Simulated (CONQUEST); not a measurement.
Runs of CONQUEST 1.3 on GaP. The structure is cubic, space group F-43m (No. 216). Conventional cell: a = 5.451 Å, b = 5.451 Å, c = 5.451 Å, α = 90.00°, β = 90.00°, γ = 90.00°. Ga (site symmetry -43m) is surrounded by 4 P at 2.36 Å. P (site symmetry -43m) has 4 Ga at 2.36 Å as nearest neighbours. 

| task | level | potentials or basis | spin | fixed moment (μB) | cell | k mesh | smearing | SCF tolerance | ensemble | temperature | max steps of the ions | other keys | mesh quality | gap on the mesh (eV) | pressure (GPa) | moment (μB) |
| --- | --- | --- | --- | --- | --- | --- | --- | --- | --- | --- | --- | --- | --- | --- | --- | --- |
| single point | LDA | PseudoDojo NC LDA, DZ, grid cutoff 120 Ha | off | - | as given | 5 × 5 × 3 | fermi-dirac 0.05 eV | 1e-06 | - | - | - | - | not flagged | (a) | -0.3 | - |
| density of states | BP86 | PseudoDojo NC PBEsol, DZ, grid cutoff 80 Ha | off | - | as given | 7 × 7 × 5 | fermi-dirac 0.05 eV | 1e-05 | - | - | - | minE.SCTolerance = 1e-5 | not flagged | 1.77 | - | - |
| band structure | PBEsol | PseudoDojo NC PBEsol, DZP, grid cutoff 120 Ha | collinear, ferromagnetic start | 1 | volume scaled by 0.88 | 6 × 6 × 5 | fermi-dirac 0.05 eV | 1e-06 | - | - | - | - | not flagged | - | - | 1.00 |
| single point | PBEsol | PseudoDojo NC PBEsol, DZP, grid cutoff 120 Ha | collinear, ferromagnetic start | 1 | volume scaled by 0.88 | 6 × 6 × 5 | fermi-dirac 0.05 eV | 1e-06 | - | - | - | - | not flagged | - | 15.2 | 1.00 |

Problem. Fill in the values left out.

Solution. (a) 1.61.

Caveats: the basis of atomic orbitals isn't converged, which shifts pressures, moduli and gaps; the atomic basis is small (some runs); an odd mesh through Γ misses points on the zone boundary, where band edges often lie (some runs); the total moment is fixed, so each spin has its own Fermi level (some runs); the run breaks the cell's symmetry a little (some runs); the potentials were made for another functional, which shifts forces and pressure (some runs).

A k mesh can miss the band edges, and the runs leave out spin-orbit coupling on Ga.

Runs at the PBE level aren't shown here.

Timing: 4 timed runs behind this took 11 s to 3.9 min of wall time each, on one thread of Intel Xeon Platinum 8488C (Sapphire Rapids). Of these: PBEsol band structure, 11 s; LDA single point, 21 s; PBEsol single point, 3.9 min. Launch command of the longest: `Conquest`. This isn't a like-for-like benchmark. The hosts were shared with other jobs, which can slow a run.
